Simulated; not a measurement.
The system is SiO2.

```xyz
9
Lattice="4.9150 0.0000 0.0000 -2.4575 4.2565 0.0000 0.0000 0.0000 5.4313" Properties=species:S:1:pos:R:3 pbc="T T T"
Si    2.3047    0.0000    1.8104
Si   -1.1523    1.9959    3.6209
Si    1.3051    2.2606    0.0000
O     2.7648    2.4969    4.7892
O     3.2374    0.6137    2.9788
O     1.3702    1.1459    1.1683
O    -1.0873    3.1105    2.4525
O     0.7800    3.6428    0.6421
O     0.3073    1.7596    4.2630
```

The cell comes from a database or a generator and needn't be the stable form of this composition.

| Quantity | Value |
| --- | --- |
| Program | unnamed code |
| Task | relaxation of cell and atoms |
| Functional | revPBE |
| Potentials or basis | built-in PAW |
| Cutoff | 420 eV (not typed: the program's choice for these potentials) |
| k mesh | 6 × 6 × 5 |
| Occupations | fermi-dirac, width 0.05 eV |
| Spin | no spin polarisation |

At the start: volume 12.63 Å³/atom.

Question: How do energy, volume and symmetry change on relaxing?

Answer: It ends after 11 steps and the volume is 13.88 Å³/atom (+10.0 %); space group P3_121 (No. 152, to 0.05 Å).

Step by step:
| step | energy change (eV) | largest force (eV/Å) | volume (Å³) |
| --- | --- | --- | --- |
| 1 | 0.0000 | 0.3756 | 113.63 |
| 2 | -0.0830 | 0.1744 | 116.37 |
| 3 | -0.1096 | 0.0812 | 119.54 |
| 4 | -0.1167 | 0.0546 | 121.73 |
| 5 | -0.1171 | 0.0290 | 122.70 |
| 6 | -0.1176 | 0.0060 | 122.59 |
| 7 | -0.1647 | 0.0060 | 122.59 |
| 8 | -0.1638 | 0.0044 | 124.14 |
| 9 | -0.1623 | 0.0088 | 124.73 |
| 10 | -0.1616 | 0.0011 | 124.96 |
| 11 | -0.1698 | 0.0011 | 124.96 |

Final structure:
```
Si O
1.0
     5.08887    0.00000    0.00000
    -2.54444    4.40709    0.00000
     0.00000    0.00000    5.57161
Si O
3 6
Direct
  0.48396 0.00000 0.33333
  0.00000 0.48396 0.66667
  0.51604 0.51604 0.00000
  0.82562 0.58396 0.86059
  0.75834 0.17438 0.52726
  0.41604 0.24166 0.19393
  0.17438 0.75834 0.47274
  0.58396 0.82562 0.13941
  0.24166 0.41604 0.80607
```

Caveat: the plane-wave basis is chosen anew once the cell has moved, so the energies of steps on either side of that aren't comparable; the pressure holds a Pulay correction of +0.5 GPa for the finite cutoff; the PAW data sets come from PBE, with cores solved anew for the run's functional, which leaves a small shift of forces and pressure.

Cost: the revPBE cell relaxation behind this (9 atoms in its input) needed 34 s (wall time) on 4 threads of Arm Neoverse V1, with a peak memory of 0.45 GiB. The command was `dft run input.yaml --threads 4 --pin off --max-ram 11264MiB --backend cpu --events-out ev --progress --plain --runs-dir out`. The host was shared, and the program was a development build.
